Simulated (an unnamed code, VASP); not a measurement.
# Fe2Si: VASP beside the unnamed code

```
Fe Si
1.0
     3.84723    0.00000    0.00000
    -1.92362    3.33180    0.00000
     0.00000    0.00000    4.75233
Fe Si
4 2
Cartesian
  0.0000 0.0000 0.0000
  0.0000 0.0000 2.3762
  1.9236 1.1106 1.5252
  0.0000 2.2212 3.2272
  0.0000 2.2212 0.8610
  1.9236 1.1106 3.8913
```

Change from the starting cell: volume scaled by 0.96.

Alike in both runs: task single point; functional PBE; k mesh 8 × 8 × 6; occupations fermi-dirac, width 0.05 eV; collinear spin, ferromagnetic start.

|  | VASP | unnamed code |
| --- | --- | --- |
| version | VASP 6.6.1 | unnamed code |
| potentials or method | VASP PAW PBE potentials, release 64 (Fe, Si) | unnamed-code PAW |
| plane-wave cutoff (eV) | 520 | 420 |
| valence electrons in the cell | 40 | 72 |

|  | VASP | unnamed code | unnamed code less VASP |
| --- | --- | --- | --- |
| gap on the k mesh at the Fermi level (eV) | none | none | - |
| pressure (GPa) | 15.9 | 15.8 | -0.07 |
| largest component of the traceless stress (GPa) | 1.23 | 1.25 | +0.020 |
| rms of the force components (eV/Å) | 0.060 | 0.055 | -0.0053 |
| net moment per atom (μB) | 0.67 | 0.67 | -0.001 |
| size of the moment on the site where the two differ most (μB) | 0.17 | 0.20 | +0.028 |

Site moments also hang on the region over which each program counts them. Atom by atom the forces differ by 0.008 eV/Å (rms over components). A gap of «none» marks a metal or a gap that the smearing closes. The two sets of potentials don't hold the same shells in valence.

Time and hardware:

- unnamed code: 18 s of wall time on 2 threads of an Arm Neoverse V1, started by `dft run input.yaml --threads 2 --pin off --max-ram 5120MiB --backend cpu --events-out ev --progress --plain --runs-dir out`.

Each time is that of a single run on a host shared with other jobs, which can slow it. A run may also have computed things that aren't shown. The unnamed code was a development build.
